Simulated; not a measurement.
**Gd2Ti2O7 (Fd-3m): magnetic orders compared**

One table from this session's results is given with a row withheld; the runs are named, their logs left out.

Program: an electronic-structure code. Level of theory: DFT PBE, scalar-relativistic, plane waves, PAW. These are calculated values, not measurements.

### The system as given

The structure is cubic, space group Fd-3m (No. 227). Conventional cell: a = 10.243 Å, b = 10.243 Å, c = 10.243 Å, α = 90.00°, β = 90.00°, γ = 90.00°. Gd (site symmetry -3m) has 8 O at 2.22 to 2.53 Å as nearest neighbours. Ti (site symmetry -3m) is surrounded by 6 O at 1.98 Å. Around O (site symmetry -43m) lie 4 Gd at 2.22 Å. O (site symmetry 2mm) has 2 Ti at 1.98 Å and 2 Gd at 2.53 Å as nearest neighbours.

Coordinates:

```
Gd Ti O
1.0
     0.00000    5.12131    5.12131
     5.12131    0.00000    5.12131
     5.12131    5.12131    0.00000
Gd Ti O
4 4 14
Direct
  0.12500 0.12500 0.62500
  0.12500 0.62500 0.12500
  0.62500 0.12500 0.12500
  0.12500 0.12500 0.12500
  0.62500 0.62500 0.12500
  0.62500 0.12500 0.62500
  0.12500 0.62500 0.62500
  0.62500 0.62500 0.62500
  0.25000 0.25000 0.25000
  0.00000 0.00000 0.00000
  0.54739 0.95261 0.54739
  0.29739 0.70261 0.29739
  0.54739 0.54739 0.95261
  0.95261 0.54739 0.54739
  0.54739 0.95261 0.95261
  0.95261 0.95261 0.54739
  0.95261 0.54739 0.95261
  0.70261 0.29739 0.29739
  0.29739 0.70261 0.70261
  0.70261 0.29739 0.70261
  0.29739 0.29739 0.70261
  0.70261 0.70261 0.29739
```

This cell comes from an earlier session at PBE: 12.211 Å³/atom at 0.01 GPa, on a 4×4×4 mesh.

Set-up of the first run:

input.yaml reads:

```yaml
crystal:
  lattice:
    - [0.0, 5.1213061449, 5.1213061449]
    - [5.1213061449, 0.0, 5.1213061449]
    - [5.1213061449, 5.1213061449, 0.0]
  atoms:
    - { symbol: Gd, position: [0.125, 0.125, 0.625], spin: 7.0 }
    - { symbol: Gd, position: [0.125, 0.625, 0.125], spin: 7.0 }
    - { symbol: Gd, position: [0.625, 0.125, 0.125], spin: 7.0 }
    - { symbol: Gd, position: [0.125, 0.125, 0.125], spin: -7.0 }
    - { symbol: Ti, position: [0.625, 0.625, 0.125] }
    - { symbol: Ti, position: [0.625, 0.125, 0.625] }
    - { symbol: Ti, position: [0.125, 0.625, 0.625] }
    - { symbol: Ti, position: [0.625, 0.625, 0.625] }
    - { symbol: O, position: [0.25, 0.25, 0.25] }
    - { symbol: O, position: [0.0, 0.0, 0.0] }
    - { symbol: O, position: [0.5473880054, 0.9526119946, 0.5473880054] }
    - { symbol: O, position: [0.2973880054, 0.7026119946, 0.2973880054] }
    - { symbol: O, position: [0.5473880054, 0.5473880054, 0.9526119946] }
    - { symbol: O, position: [0.9526119946, 0.5473880054, 0.5473880054] }
    - { symbol: O, position: [0.5473880054, 0.9526119946, 0.9526119946] }
    - { symbol: O, position: [0.9526119946, 0.9526119946, 0.5473880054] }
    - { symbol: O, position: [0.9526119946, 0.5473880054, 0.9526119946] }
    - { symbol: O, position: [0.7026119946, 0.2973880054, 0.2973880054] }
    - { symbol: O, position: [0.2973880054, 0.7026119946, 0.7026119946] }
    - { symbol: O, position: [0.7026119946, 0.2973880054, 0.7026119946] }
    - { symbol: O, position: [0.2973880054, 0.2973880054, 0.7026119946] }
    - { symbol: O, position: [0.7026119946, 0.7026119946, 0.2973880054] }
basis:
  ecutwfc: 420
  ecutrho_ratio: 4
kpoints:
  mp_grid: { grid: [4, 4, 4] }
hamiltonian:
  xc: pbe
  pseudopotentials: { kind: paw, frozen_core: stored }
scf:
  occupations: { method: gaussian, width: 0.05 }
  lower_state_search: "off"
output:
  forces: true
  stress: true
  eigenvalues: true
  populations: true
magnetization:
  spin_polarized: true
```

On the command line:

```console
dft run input.yaml --threads 4 --pin off --max-ram 10240MiB --backend cpu --events-out ev --progress --plain --runs-dir out
```

Steps of the session up to this table: Ferrimagnetic, in the cell as typed; Antiferromagnetic, in the cell as typed; No spin polarisation.

One of the session's tables, all rows but one given; the rest of the session is left out.

It belongs to the step «The orders side by side». 

| order | above the lowest (meV/atom) | gap on the mesh (eV) |
| --- | --- | --- |
| ferromagnetic | 1.0 | 2.73 |
| ferrimagnetic, in the cell as typed | ? | ? |
| antiferromagnetic, in the cell as typed | 0.0 | 2.72 |
| no spin polarisation | 1446.6 | 0.00 |

**Question.** Estimate the row for ferrimagnetic, in the cell as typed.

As computed: above the lowest (meV/atom): 0.2; gap on the mesh (eV): 2.72. In the column «above the lowest (meV/atom)» it lies between antiferromagnetic, in the cell as typed (0.0) and ferromagnetic (1.0).

Limits of these values: Only these orders were tried, at zero temperature; the one found in experiment may not be among them.

Wall time of the runs with 22 atoms in the input, where recorded: PBE single point (3 runs), 19 to 81 s each; PBE cell relaxation (2 runs), 74 s to 2.7 min each. They ran on 4 threads of Intel Xeon Platinum 8259CL (Skylake/Cascade Lake). Each time covers all that its run computed. The hosts were shared with other jobs. The program was a development build.
